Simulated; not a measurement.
The system is HfTe2.

```
Hf Te
1.0
     3.99240    0.00000    0.00000
    -1.99620    3.45752    0.00000
     0.00000    0.00000    7.03236
Hf Te
1 2
Direct
  0.00000 0.00000 0.00000
  0.66667 0.33333 0.75270
  0.33333 0.66667 0.24730
```

The cell is a database's computed one.

* Program: an electronic-structure code
* Task: relaxation of cell and atoms
* Functional: PBEsol
* Dispersion: D4
* Potentials or basis: built-in PAW
* Cutoff: 420 eV (not typed: the program's choice for these potentials)
* k mesh: 8 × 8 × 4
* Occupations: fermi-dirac, width 0.05 eV
* Spin: no spin polarisation

At the start: volume 32.36 Å³/atom.

Task: Where does the relaxation end?

Result: It ends after 7 steps and the volume is 27.51 Å³/atom (-15.0 %); space group P-3m1 (No. 164, to 0.05 Å).

Step by step:
```
step  energy change (eV)  largest force (eV/Å)  volume (Å³)
   1              0.0000                0.0047        97.07
   2             -0.1337                0.0138        85.02
   3             -0.1590                0.1469        80.74
   4             -0.1637                0.1595        82.56
   5             -0.1660                0.0096        82.72
   6             -0.1661                0.0003        82.54
   7             -0.1638                0.0003        82.54
```

Final structure:
```cif
data_structure
_symmetry_space_group_name_H-M 'P 1'
_symmetry_Int_Tables_number 1
_cell_length_a 3.8378
_cell_length_b 3.8378
_cell_length_c 6.4712
_cell_angle_alpha 90.000
_cell_angle_beta 90.000
_cell_angle_gamma 120.000
_cell_volume 82.54
loop_
_atom_site_label
_atom_site_type_symbol
_atom_site_fract_x
_atom_site_fract_y
_atom_site_fract_z
_atom_site_occupancy
Hf1 Hf 0.00000 0.00000 0.00000 1
Te1 Te 0.66667 0.33333 0.72365 1
Te2 Te 0.33333 0.66667 0.27635 1
```

Caveat: the plane-wave basis is chosen anew once the cell has moved, so the energies of steps on either side of that aren't comparable; the PAW data sets come from PBE, with cores solved anew for the run's functional, which leaves a small shift of forces and pressure.

Timing: the PBEsol+D4 cell relaxation behind this (3 atoms in its input) took 19 s (wall time) on 2 threads of Arm Neoverse V1, with a peak memory of 0.44 GiB. Launch command: `dft run input.yaml --threads 2 --pin off --max-ram 5120MiB --backend cpu --events-out ev --progress --plain --runs-dir out`. The host was shared, and the program was a development build.
